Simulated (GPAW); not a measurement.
# ZrC (Fm-3m) in GPAW: settings compared

One crystal, ZrC, is run at these levels: PBEsol, PBE; tasks: relaxation of cell and atoms, single point.

Program: GPAW 26.7.0. These are calculated values, not measurements. Logs are shortened: lines on timing, memory, paths and dates and some standing lists are left out, and cuts for length are marked. The log counts tension as positive stress, the text compression.

## 1. The crystal as given

The structure is cubic, space group Fm-3m (No. 225). Conventional cell: a = 4.730 Å, b = 4.730 Å, c = 4.730 Å, α = 90.00°, β = 90.00°, γ = 90.00°. Zr (site symmetry m-3m) has 6 C at 2.37 Å as nearest neighbours. C (site symmetry m-3m) has 6 Zr at 2.37 Å as nearest neighbours.

## 2. Relaxation of cell and atoms, PBEsol, target pressure 20 GPa, at which the enthalpy is minimised

Input file run.py:

```python
from ase import Atoms
from ase.filters import FrechetCellFilter
from ase.io import write
from ase.optimize import BFGS
from ase.units import GPa
from gpaw import GPAW, PW, setup_paths

setup_paths.insert(0, '.')

atoms = Atoms(['Zr', 'C'],
              cell=[[0.0, 2.365, 2.365],
                    [2.365, 0.0, 2.365],
                    [2.365, 2.365, 0.0]],
              scaled_positions=[[0.5, 0.5, 0.5],
                                [0.0, 0.0, 0.0]],
              pbc=True)

calc = GPAW(mode=PW(800),
            xc='PBEsol',
            kpts={'size': (10, 10, 10), 'gamma': True},
            occupations={'name': 'fermi-dirac', 'width': 0.05},
            nbands=18,
            convergence={'density': 1e-05, 'forces': 0.0001},
            maxiter=150,
            txt='gpaw.txt')
atoms.calc = calc
opt = BFGS(FrechetCellFilter(atoms, scalar_pressure=20 * GPa), trajectory='relax.traj', logfile='-')
done = opt.run(fmax=0.02, steps=60)
calc.write('gs.gpw')
write('result.traj', atoms)
print('Converged:', done)
print('Cell:', atoms.cell.cellpar().round(4))
print('Volume:', round(atoms.get_volume(), 4))
print(atoms.get_scaled_positions().round(5))
```

Potentials or basis: PAW data sets generated in the run's folder for this functional, pw.

The run is started by

```bash
$ gpaw-setup -f PBEsol C Zr
$ OMP_NUM_THREADS=1 python run.py
```

gpaw.txt:

```text
__  _  _
 | _ |_)|_||  |
 |__||  | ||/\| - 26.7.0

Input parameters:
  mode=PW(ecut=800.0),
  convergence={'density': 1e-05, 'forces': 0.0001},
  kpts=MonkhorstPack(size=(10, 10, 10), gamma=True),
  maxiter=150,
  nbands=18,
  occupations=Occupations(name='fermi-dirac', width=0.05),
  xc=XC(name='PBEsol')

Diagonalizing LCAO Hamiltonian
Converting LCAO to pw mode

               Zr

       C

Atoms  # Å, Bohr magnetons
|   | symbol |        x |        y |        z |    initial magnetic moments |
|---|--------|----------|----------|----------|-----------------------------|
| 0 |     Zr | 2.365000 | 2.365000 | 2.365000 | ( 0.0000,  0.0000,  0.0000) |
| 1 |      C | 0.000000 | 0.000000 | 0.000000 | ( 0.0000,  0.0000,  0.0000) |

Unit cell  # Å
| periodic |        x |        y |        z |  lengths |    angles |
|----------|----------|----------|----------|----------|-----------|
|      yes | 0.000000 | 2.365000 | 2.365000 | 3.344615 | 60.000000 |
|      yes | 2.365000 | 0.000000 | 2.365000 | 3.344615 | 60.000000 |
|      yes | 2.365000 | 2.365000 | 0.000000 | 3.344615 | 60.000000 |

Number of symmetries: 48
Symmetry operations  # r_c * U_cc + t_c -> r_c
|    | kind |            matrix            |
|----|------|------------------------------|
|  0 |  σ   |  1, 0, 0,  1, 0,-1,  1,-1, 0 |
|  1 |  C2  |  1, 0, 0,  1,-1, 0,  1, 0,-1 |
|  2 |  E   |  1, 0, 0,  0, 1, 0,  0, 0, 1 |
|  3 |  σ   |  1, 0, 0,  0, 0, 1,  0, 1, 0 |
|  4 |  C4  |  1, 0,-1,  1, 0, 0,  1,-1, 0 |
|  5 |  S6  |  1, 0,-1,  1,-1, 0,  1, 0, 0 |
|  6 |  σ   |  1, 0,-1,  0, 1,-1,  0, 0,-1 |
|  7 |  C3  |  1, 0,-1,  0, 0,-1,  0, 1,-1 |
|  8 |  S6  |  1,-1, 0,  1, 0, 0,  1, 0,-1 |
|  9 |  C4  |  1,-1, 0,  1, 0,-1,  1, 0, 0 |
| 10 |  C3  |  1,-1, 0,  0,-1, 1,  0,-1, 0 |
| 11 |  σ   |  1,-1, 0,  0,-1, 0,  0,-1, 1 |
| 12 |  σ   |  0, 1, 0,  1, 0, 0,  0, 0, 1 |
| 13 |  C4  |  0, 1, 0,  0, 1,-1, -1, 1, 0 |
| 14 |  C3  |  0, 1, 0,  0, 0, 1,  1, 0, 0 |
| 15 |  S6  |  0, 1, 0, -1, 1, 0,  0, 1,-1 |
| 16 |  C2  |  0, 1,-1,  1, 0,-1,  0, 0,-1 |
| 17 |  σ   |  0, 1,-1,  0, 1, 0, -1, 1, 0 |
| 18 |  S4  |  0, 1,-1,  0, 0,-1,  1, 0,-1 |
| 19 |  C4  |  0, 1,-1, -1, 1, 0,  0, 1, 0 |
| 20 |  C3  |  0, 0, 1,  1, 0, 0,  0, 1, 0 |
| 21 |  σ   |  0, 0, 1,  0, 1, 0,  1, 0, 0 |
[... 192 lines left out ...]
Eigenvalues  # (at kpt = [0.000, 0.000, 0.000])
| band index |      eig [eV] | occ [0-2] |
|------------|---------------|-----------|
|          0 |       -37.945 |     2.000 |
|          1 |       -15.704 |     2.000 |
|          2 |       -15.704 |     2.000 |
|          3 |       -15.704 |     2.000 |
|          4 |        -1.108 |     2.000 |
|          5 |        11.060 |     0.000 |
|          6 |        11.060 |     0.000 |
|          7 |        11.060 |     0.000 |
|          8 |        11.164 |     0.000 |
|          9 |        11.164 |     0.000 |
|         10 |        11.164 |     0.000 |
|         11 |        12.865 |     0.000 |
|         12 |        12.865 |     0.000 |
|        ... |               |           |
|         17 |        32.183 |     0.000 |

No gap
No difference between direct/indirect transitions

Stress tensor  # eV/Ang^3
|        x |        y |        z |
|----------|----------|----------|
| 0.058132 | 0.000000 | 0.000000 |
| 0.000000 | 0.058132 | 0.000000 |
| 0.000000 | 0.000000 | 0.058132 |

Forces  # eV/Ang
|        x |        y |        z |
|----------|----------|----------|
|  0.00000 | -0.00000 | -0.00000 |  # Zr   0
| -0.00000 |  0.00000 |  0.00000 |  # C    1

Interpolating wave functions to new cell

               Zr

       C

Atoms  # Å, Bohr magnetons
|   | symbol |         x |        y |        z |    initial magnetic moments |
|---|--------|-----------|----------|----------|-----------------------------|
| 0 |     Zr |  2.324467 | 2.324467 | 2.324467 | ( 0.0000,  0.0000,  0.0000) |
| 1 |      C | -0.000000 | 0.000000 | 0.000000 | ( 0.0000,  0.0000,  0.0000) |

Unit cell  # Å
| periodic |        x |         y |         z |  lengths |    angles |
|----------|----------|-----------|-----------|----------|-----------|
|      yes | 0.000000 |  2.324467 |  2.324467 | 3.287293 | 60.000000 |
|      yes | 2.324467 | -0.000000 |  2.324467 | 3.287293 | 60.000000 |
|      yes | 2.324467 |  2.324467 | -0.000000 | 3.287293 | 60.000000 |

Number of symmetries: 48
Symmetry operations  # r_c * U_cc + t_c -> r_c
|    | kind |            matrix            |
|----|------|------------------------------|
|  0 |  σ   |  1, 0, 0,  1, 0,-1,  1,-1, 0 |
|  1 |  C2  |  1, 0, 0,  1,-1, 0,  1, 0,-1 |
|  2 |  E   |  1, 0, 0,  0, 1, 0,  0, 0, 1 |
|  3 |  σ   |  1, 0, 0,  0, 0, 1,  0, 1, 0 |
|  4 |  C4  |  1, 0,-1,  1, 0, 0,  1,-1, 0 |
|  5 |  S6  |  1, 0,-1,  1,-1, 0,  1, 0, 0 |
|  6 |  σ   |  1, 0,-1,  0, 1,-1,  0, 0,-1 |
|  7 |  C3  |  1, 0,-1,  0, 0,-1,  0, 1,-1 |
|  8 |  S6  |  1,-1, 0,  1, 0, 0,  1, 0,-1 |
|  9 |  C4  |  1,-1, 0,  1, 0,-1,  1, 0, 0 |
| 10 |  C3  |  1,-1, 0,  0,-1, 1,  0,-1, 0 |
| 11 |  σ   |  1,-1, 0,  0,-1, 0,  0,-1, 1 |
| 12 |  σ   |  0, 1, 0,  1, 0, 0,  0, 0, 1 |
| 13 |  C4  |  0, 1, 0,  0, 1,-1, -1, 1, 0 |
| 14 |  C3  |  0, 1, 0,  0, 0, 1,  1, 0, 0 |
| 15 |  S6  |  0, 1, 0, -1, 1, 0,  0, 1,-1 |
| 16 |  C2  |  0, 1,-1,  1, 0,-1,  0, 0,-1 |
| 17 |  σ   |  0, 1,-1,  0, 1, 0, -1, 1, 0 |
| 18 |  S4  |  0, 1,-1,  0, 0,-1,  1, 0,-1 |
| 19 |  C4  |  0, 1,-1, -1, 1, 0,  0, 1, 0 |
| 20 |  C3  |  0, 0, 1,  1, 0, 0,  0, 1, 0 |
| 21 |  σ   |  0, 0, 1,  0, 1, 0,  1, 0, 0 |
[... 211 lines left out ...]
No gap
No difference between direct/indirect transitions

Stress tensor  # eV/Ang^3
|         x |         y |         z |
|-----------|-----------|-----------|
| -0.013440 | -0.000000 | -0.000000 |
| -0.000000 | -0.013440 |  0.000000 |
| -0.000000 |  0.000000 | -0.013440 |

Forces  # eV/Ang
|        x |       y |        z |
|----------|---------|----------|
| -0.00000 | 0.00000 |  0.00000 |  # Zr   0
| -0.00000 | 0.00000 | -0.00000 |  # C    1

Interpolating wave functions to new cell

              Zr

       C

Atoms  # Å, Bohr magnetons
|   | symbol |        x |         y |        z |    initial magnetic moments |
|---|--------|----------|-----------|----------|-----------------------------|
| 0 |     Zr | 2.270065 |  2.270065 | 2.270065 | ( 0.0000,  0.0000,  0.0000) |
| 1 |      C | 0.000000 | -0.000000 | 0.000000 | ( 0.0000,  0.0000,  0.0000) |

Unit cell  # Å
| periodic |        x |         y |        z |  lengths |    angles |
|----------|----------|-----------|----------|----------|-----------|
|      yes | 0.000000 |  2.270065 | 2.270065 | 3.210357 | 60.000000 |
|      yes | 2.270065 | -0.000000 | 2.270065 | 3.210357 | 60.000000 |
|      yes | 2.270065 |  2.270065 | 0.000000 | 3.210357 | 60.000000 |

Number of symmetries: 48
Symmetry operations  # r_c * U_cc + t_c -> r_c
|    | kind |            matrix            |
|----|------|------------------------------|
|  0 |  σ   |  1, 0, 0,  1, 0,-1,  1,-1, 0 |
|  1 |  C2  |  1, 0, 0,  1,-1, 0,  1, 0,-1 |
|  2 |  E   |  1, 0, 0,  0, 1, 0,  0, 0, 1 |
|  3 |  σ   |  1, 0, 0,  0, 0, 1,  0, 1, 0 |
|  4 |  C4  |  1, 0,-1,  1, 0, 0,  1,-1, 0 |
|  5 |  S6  |  1, 0,-1,  1,-1, 0,  1, 0, 0 |
|  6 |  σ   |  1, 0,-1,  0, 1,-1,  0, 0,-1 |
|  7 |  C3  |  1, 0,-1,  0, 0,-1,  0, 1,-1 |
|  8 |  S6  |  1,-1, 0,  1, 0, 0,  1, 0,-1 |
|  9 |  C4  |  1,-1, 0,  1, 0,-1,  1, 0, 0 |
| 10 |  C3  |  1,-1, 0,  0,-1, 1,  0,-1, 0 |
| 11 |  σ   |  1,-1, 0,  0,-1, 0,  0,-1, 1 |
| 12 |  σ   |  0, 1, 0,  1, 0, 0,  0, 0, 1 |
| 13 |  C4  |  0, 1, 0,  0, 1,-1, -1, 1, 0 |
| 14 |  C3  |  0, 1, 0,  0, 0, 1,  1, 0, 0 |
| 15 |  S6  |  0, 1, 0, -1, 1, 0,  0, 1,-1 |
| 16 |  C2  |  0, 1,-1,  1, 0,-1,  0, 0,-1 |
| 17 |  σ   |  0, 1,-1,  0, 1, 0, -1, 1, 0 |
| 18 |  S4  |  0, 1,-1,  0, 0,-1,  1, 0,-1 |
| 19 |  C4  |  0, 1,-1, -1, 1, 0,  0, 1, 0 |
| 20 |  C3  |  0, 0, 1,  1, 0, 0,  0, 1, 0 |
| 21 |  σ   |  0, 0, 1,  0, 1, 0,  1, 0, 0 |
[... 211 lines left out ...]
No gap
No difference between direct/indirect transitions

Stress tensor  # eV/Ang^3
|         x |         y |         z |
|-----------|-----------|-----------|
| -0.138565 | -0.000000 |  0.000000 |
| -0.000000 | -0.138565 |  0.000000 |
|  0.000000 |  0.000000 | -0.138565 |

Forces  # eV/Ang
|       x |       y |       z |
|---------|---------|---------|
| 0.00000 | 0.00000 | 0.00000 |  # Zr   0
| 0.00000 | 0.00000 | 0.00000 |  # C    1

Interpolating wave functions to new cell

              Zr

       C

Atoms  # Å, Bohr magnetons
|   | symbol |        x |         y |        z |    initial magnetic moments |
|---|--------|----------|-----------|----------|-----------------------------|
| 0 |     Zr | 2.275610 |  2.275610 | 2.275610 | ( 0.0000,  0.0000,  0.0000) |
| 1 |      C | 0.000000 | -0.000000 | 0.000000 | ( 0.0000,  0.0000,  0.0000) |

Unit cell  # Å
| periodic |        x |         y |         z |  lengths |    angles |
|----------|----------|-----------|-----------|----------|-----------|
|      yes | 0.000000 |  2.275610 |  2.275610 | 3.218198 | 60.000000 |
|      yes | 2.275610 | -0.000000 |  2.275610 | 3.218198 | 60.000000 |
|      yes | 2.275610 |  2.275610 | -0.000000 | 3.218198 | 60.000000 |

Number of symmetries: 48
Symmetry operations  # r_c * U_cc + t_c -> r_c
|    | kind |            matrix            |
|----|------|------------------------------|
|  0 |  σ   |  1, 0, 0,  1, 0,-1,  1,-1, 0 |
|  1 |  C2  |  1, 0, 0,  1,-1, 0,  1, 0,-1 |
|  2 |  E   |  1, 0, 0,  0, 1, 0,  0, 0, 1 |
|  3 |  σ   |  1, 0, 0,  0, 0, 1,  0, 1, 0 |
|  4 |  C4  |  1, 0,-1,  1, 0, 0,  1,-1, 0 |
|  5 |  S6  |  1, 0,-1,  1,-1, 0,  1, 0, 0 |
|  6 |  σ   |  1, 0,-1,  0, 1,-1,  0, 0,-1 |
|  7 |  C3  |  1, 0,-1,  0, 0,-1,  0, 1,-1 |
|  8 |  S6  |  1,-1, 0,  1, 0, 0,  1, 0,-1 |
|  9 |  C4  |  1,-1, 0,  1, 0,-1,  1, 0, 0 |
| 10 |  C3  |  1,-1, 0,  0,-1, 1,  0,-1, 0 |
| 11 |  σ   |  1,-1, 0,  0,-1, 0,  0,-1, 1 |
| 12 |  σ   |  0, 1, 0,  1, 0, 0,  0, 0, 1 |
| 13 |  C4  |  0, 1, 0,  0, 1,-1, -1, 1, 0 |
| 14 |  C3  |  0, 1, 0,  0, 0, 1,  1, 0, 0 |
| 15 |  S6  |  0, 1, 0, -1, 1, 0,  0, 1,-1 |
| 16 |  C2  |  0, 1,-1,  1, 0,-1,  0, 0,-1 |
| 17 |  σ   |  0, 1,-1,  0, 1, 0, -1, 1, 0 |
| 18 |  S4  |  0, 1,-1,  0, 0,-1,  1, 0,-1 |
| 19 |  C4  |  0, 1,-1, -1, 1, 0,  0, 1, 0 |
| 20 |  C3  |  0, 0, 1,  1, 0, 0,  0, 1, 0 |
| 21 |  σ   |  0, 0, 1,  0, 1, 0,  1, 0, 0 |
[... 210 lines left out ...]
No gap
No difference between direct/indirect transitions

Stress tensor  # eV/Ang^3
|         x |         y |         z |
|-----------|-----------|-----------|
| -0.124071 | -0.000000 |  0.000000 |
| -0.000000 | -0.124071 |  0.000000 |
|  0.000000 |  0.000000 | -0.124071 |

Forces  # eV/Ang
|       x |        y |        z |
|---------|----------|----------|
| 0.00000 | -0.00000 | -0.00000 |  # Zr   0
| 0.00000 |  0.00000 |  0.00000 |  # C    1

# Writing to gs.gpw (mode='')
```

Wall time 75 s (1 thread of Arm Neoverse V2, shared host); peak memory 0.24 GiB.

Results:

- Free energy: -19.3827 eV
- Relaxed volume: 11.78 Å³/atom
- Relaxed cell: a = 3.218 Å, b = 3.218 Å, c = 3.218 Å, α = 60.00°, β = 60.00°, γ = 60.00°
- Space group after relaxing (to 0.05 Å): Fm-3m (No. 225)
- Energy change on relaxing (the enthalpy is what falls): +36.9 meV/atom
- Ionic steps: 4
- Pressure after relaxing: 19.9 GPa
- Band gap on the k mesh: none (metal or under the smearing width)

The path:
| step | energy change (eV) | largest force (eV/Å) | pressure (GPa) | volume (Å³) |
| --- | --- | --- | --- | --- |
| 1 | 0.0000 | 0.0000 | -9.31 | 26.46 |
| 2 | -0.0305 | 0.0000 | 2.15 | 25.12 |
| 3 | 0.0965 | 0.0000 | 22.20 | 23.40 |
| 4 | 0.0737 | 0.0000 | 19.88 | 23.57 |

Final structure:
```
Zr C
1.0
     0.00000    2.27561    2.27561
     2.27561    0.00000    2.27561
     2.27561    2.27561    0.00000
Zr C
1 1
Direct
  0.50000 0.50000 0.50000
  0.00000 0.00000 0.00000
```

Caveat: the real-space grid changes only in steps as the cell moves.

## 3. Relaxation of cell and atoms, PBEsol, target pressure 30 GPa, at which the enthalpy is minimised

run.py, as its differences from that of step 2:

```diff
@@ -26,3 +26,3 @@
 atoms.calc = calc
-opt = BFGS(FrechetCellFilter(atoms, scalar_pressure=20 * GPa), trajectory='relax.traj', logfile='-')
+opt = BFGS(FrechetCellFilter(atoms, scalar_pressure=30 * GPa), trajectory='relax.traj', logfile='-')
 done = opt.run(fmax=0.02, steps=60)
```

Potentials or basis: PAW data sets generated in the run's folder for this functional, pw.

The run is started by

```bash
$ gpaw-setup -f PBEsol C Zr
$ OMP_NUM_THREADS=1 python run.py
```

gpaw.txt:

```text
__  _  _
 | _ |_)|_||  |
 |__||  | ||/\| - 26.7.0

Input parameters:
  mode=PW(ecut=800.0),
  convergence={'density': 1e-05, 'forces': 0.0001},
  kpts=MonkhorstPack(size=(10, 10, 10), gamma=True),
  maxiter=150,
  nbands=18,
  occupations=Occupations(name='fermi-dirac', width=0.05),
  xc=XC(name='PBEsol')

Diagonalizing LCAO Hamiltonian
Converting LCAO to pw mode

               Zr

       C

Atoms  # Å, Bohr magnetons
|   | symbol |        x |        y |        z |    initial magnetic moments |
|---|--------|----------|----------|----------|-----------------------------|
| 0 |     Zr | 2.365000 | 2.365000 | 2.365000 | ( 0.0000,  0.0000,  0.0000) |
| 1 |      C | 0.000000 | 0.000000 | 0.000000 | ( 0.0000,  0.0000,  0.0000) |

Unit cell  # Å
| periodic |        x |        y |        z |  lengths |    angles |
|----------|----------|----------|----------|----------|-----------|
|      yes | 0.000000 | 2.365000 | 2.365000 | 3.344615 | 60.000000 |
|      yes | 2.365000 | 0.000000 | 2.365000 | 3.344615 | 60.000000 |
|      yes | 2.365000 | 2.365000 | 0.000000 | 3.344615 | 60.000000 |

Number of symmetries: 48
Symmetry operations  # r_c * U_cc + t_c -> r_c
|    | kind |            matrix            |
|----|------|------------------------------|
|  0 |  σ   |  1, 0, 0,  1, 0,-1,  1,-1, 0 |
|  1 |  C2  |  1, 0, 0,  1,-1, 0,  1, 0,-1 |
|  2 |  E   |  1, 0, 0,  0, 1, 0,  0, 0, 1 |
|  3 |  σ   |  1, 0, 0,  0, 0, 1,  0, 1, 0 |
|  4 |  C4  |  1, 0,-1,  1, 0, 0,  1,-1, 0 |
|  5 |  S6  |  1, 0,-1,  1,-1, 0,  1, 0, 0 |
|  6 |  σ   |  1, 0,-1,  0, 1,-1,  0, 0,-1 |
[... 773 lines left out ...]
Stress tensor  # eV/Ang^3
|         x |         y |         z |
|-----------|-----------|-----------|
| -0.209099 | -0.000000 | -0.000000 |
| -0.000000 | -0.209099 | -0.000000 |
| -0.000000 | -0.000000 | -0.209099 |

Forces  # eV/Ang
|       x |       y |       z |
|---------|---------|---------|
| 0.00000 | 0.00000 | 0.00000 |  # Zr   0
| 0.00000 | 0.00000 | 0.00000 |  # C    1

Interpolating wave functions to new cell

              Zr

       C

Atoms  # Å, Bohr magnetons
|   | symbol |        x |         y |        z |    initial magnetic moments |
|---|--------|----------|-----------|----------|-----------------------------|
| 0 |     Zr | 2.253005 |  2.253005 | 2.253005 | ( 0.0000,  0.0000,  0.0000) |
| 1 |      C | 0.000000 | -0.000000 | 0.000000 | ( 0.0000,  0.0000,  0.0000) |

Unit cell  # Å
| periodic |         x |         y |        z |  lengths |    angles |
|----------|-----------|-----------|----------|----------|-----------|
|      yes | -0.000000 |  2.253005 | 2.253005 | 3.186231 | 60.000000 |
|      yes |  2.253005 | -0.000000 | 2.253005 | 3.186231 | 60.000000 |
|      yes |  2.253005 |  2.253005 | 0.000000 | 3.186231 | 60.000000 |

Number of symmetries: 48
Symmetry operations  # r_c * U_cc + t_c -> r_c
|    | kind |            matrix            |
|----|------|------------------------------|
|  0 |  σ   |  1, 0, 0,  1, 0,-1,  1,-1, 0 |
|  1 |  C2  |  1, 0, 0,  1,-1, 0,  1, 0,-1 |
|  2 |  E   |  1, 0, 0,  0, 1, 0,  0, 0, 1 |
|  3 |  σ   |  1, 0, 0,  0, 0, 1,  0, 1, 0 |
|  4 |  C4  |  1, 0,-1,  1, 0, 0,  1,-1, 0 |
|  5 |  S6  |  1, 0,-1,  1,-1, 0,  1, 0, 0 |
|  6 |  σ   |  1, 0,-1,  0, 1,-1,  0, 0,-1 |
|  7 |  C3  |  1, 0,-1,  0, 0,-1,  0, 1,-1 |
|  8 |  S6  |  1,-1, 0,  1, 0, 0,  1, 0,-1 |
[... 226 lines left out ...]
Stress tensor  # eV/Ang^3
|         x |         y |         z |
|-----------|-----------|-----------|
| -0.185904 |  0.000000 |  0.000000 |
|  0.000000 | -0.185904 | -0.000000 |
|  0.000000 | -0.000000 | -0.185904 |

Forces  # eV/Ang
|       x |        y |       z |
|---------|----------|---------|
| 0.00000 |  0.00000 | 0.00000 |  # Zr   0
| 0.00000 | -0.00000 | 0.00000 |  # C    1

# Writing to gs.gpw (mode='')
```

Run time: 74 s. Hardware: 1 thread of Arm Neoverse V2, shared host; peak memory 0.23 GiB.

Results:

```
Free energy                                            : -19.2744 eV
Relaxed volume                                         : 11.44 Å³/atom
Relaxed cell                                           : a = 3.186 Å, b = 3.186 Å, c = 3.186 Å, α = 60.00°, β = 60.00°, γ = 60.00°
Space group after relaxing (to 0.05 Å)                 : Fm-3m (No. 225)
Energy change on relaxing (the enthalpy is what falls) : +91.0 meV/atom
Ionic steps                                            : 4
Pressure after relaxing                                : 29.8 GPa
Band gap on the k mesh                                 : none (metal or under the smearing width)
```

The path:
| step | energy change (eV) | largest force (eV/Å) | pressure (GPa) | volume (Å³) |
| --- | --- | --- | --- | --- |
| 1 | 0.0000 | 0.0000 | -9.31 | 26.46 |
| 2 | -0.0179 | 0.0000 | 6.65 | 24.68 |
| 3 | 0.2291 | 0.0000 | 33.50 | 22.63 |
| 4 | 0.1819 | 0.0000 | 29.79 | 22.87 |

Final structure:
```
CELL_PARAMETERS angstrom
0.00000 2.25301 2.25301
2.25301 0.00000 2.25301
2.25301 2.25301 0.00000
ATOMIC_POSITIONS crystal
Zr 0.50000 0.50000 0.50000
C 0.00000 0.00000 0.00000
```

Caveat: the real-space grid changes only in steps as the cell moves.

(Continued in part 2 of 2.)
